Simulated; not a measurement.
# La3In: properties at the relaxed cell

The task here is to estimate one member of a computed series from the others.

The COD entry's cell or inner coordinates are ideal or old and differ from later refinements, so a difference from it is no clean test against experiment.

Computed with an electronic-structure code (DFT PBE, scalar-relativistic, plane waves, PAW, unless a step's input says otherwise).

1 further run of the same task is left out (set aside as unsound or not needed).

**The system as given**

Symmetry: Pm-3m, No. 221, cubic system. The conventional cell has a = 5.077 Å, b = 5.077 Å, c = 5.077 Å, α = 90.00°, β = 90.00°, γ = 90.00°. La (site symmetry 4/mmm) has 8 La at 3.59 Å and 4 In at 3.59 Å as nearest neighbours. In (site symmetry m-3m) has 12 La at 3.59 Å as nearest neighbours.

Structure file:

```cif
data_structure
_symmetry_space_group_name_H-M 'Pm-3m'
_symmetry_Int_Tables_number 221
_cell_length_a 5.0770
_cell_length_b 5.0770
_cell_length_c 5.0770
_cell_angle_alpha 90.000
_cell_angle_beta 90.000
_cell_angle_gamma 90.000
_cell_volume 130.87
loop_
_atom_site_label
_atom_site_type_symbol
_atom_site_symmetry_multiplicity
_atom_site_Wyckoff_symbol
_atom_site_fract_x
_atom_site_fract_y
_atom_site_fract_z
_atom_site_occupancy
La1 La 3 c 0.00000 0.50000 0.50000 1
In1 In 1 a 0.00000 0.00000 0.00000 1
```

This cell was relaxed beforehand with the same method: volume 32.72 Å³/atom, gap on the mesh none (metal).

Set-up of the first run:

The input, input.yaml:

```yaml
crystal:
  lattice:
    - [5.0770406057, 0.0, 0.0]
    - [0.0, 5.0770406057, 0.0]
    - [0.0, 0.0, 5.0770406057]
  atoms:
    - { symbol: La, position: [0.0, 0.5, 0.5] }
    - { symbol: La, position: [0.5, 0.0, 0.5] }
    - { symbol: La, position: [0.5, 0.5, 0.0] }
    - { symbol: In, position: [0.0, 0.0, 0.0] }
basis:
  ecutwfc: 420
kpoints:
  mp_grid: { grid: [8, 8, 8] }
  band_path:
    path:
      - [[0.0, 0.0, 0.0], [0.0, 0.5, 0.0], [0.5, 0.5, 0.0], [0.0, 0.0, 0.0], [0.5, 0.5, 0.5], [0.0, 0.5, 0.0]]
      - [[0.5, 0.5, 0.5], [0.5, 0.5, 0.0]]
    npoints: 14
hamiltonian:
  xc: pbe
scf:
  occupations: { method: gaussian, width: 0.1 }
  n_extra_bands: 10
output:
  forces: true
  stress: true
  eigenvalues: true
  populations: true
  dos: { projected: true, de: 0.02, nscf_kmesh: { grid: [12, 12, 12] } }
  bader: true
  write_density: true
  write_potential: true
  elf: true
  volumetric_format: npy
```

Started as:

```sh
$ dft run input.yaml --threads 2 --pin off --max-ram 5120MiB --backend cpu --events-out ev --progress --plain --runs-dir out
```

Among the steps run: Electronic structure at the relaxed geometry; The cell as listed, for comparison; The cell scaled to 0.97 of its volume; Point at V/V0 = 1.03; Point at V/V0 = 0.94; Volume × 1.06; Volume × 0.91; The cell scaled to 1.10 of its volume; The cell scaled to 0.88 of its volume.

One table of the session follows, with a row left open; its other results are not shown here.

It belongs to the step «Equation of state». 

| volume (Å³/atom) | energy above the lowest point (meV/atom) | pressure (GPa) |
| --- | --- | --- |
| 28.791 | 68.4 | 6.28 |
| 29.772 | 36.2 | 4.34 |
| 30.754 | 15.1 | 2.67 |
| 31.735 | ? | ? |
| 32.717 | 0.0 | 0.01 |
| 33.698 | 3.5 | -1.05 |
| 34.680 | 13.1 | -1.97 |
| 35.989 | 33.8 | -3.00 |

**Question.** Estimate the row for volume (Å³/atom) = 31.735.

Worked estimate for «energy above the lowest point (meV/atom)». A straight line through the neighbours (30.754, 15.1) and (32.717, 0.0) gives 15.1 + (0.0 − 15.1) × (31.735 − 30.754) / (32.717 − 30.754) = 7.6; a parabola fitted to 4 rows on both sides gives 3.5.

The run gave: energy above the lowest point (meV/atom): 3.5; pressure (GPa): 1.24. In «energy above the lowest point (meV/atom)» the line misses by +4.1 and the parabola by 0.0.

Cost: 9 of the runs behind this (PBE single point; inputs of 4 atoms) needed 4 to 24 s of wall time each (median 4.4 s), on 2 threads (processor not recorded). The program was a development build.
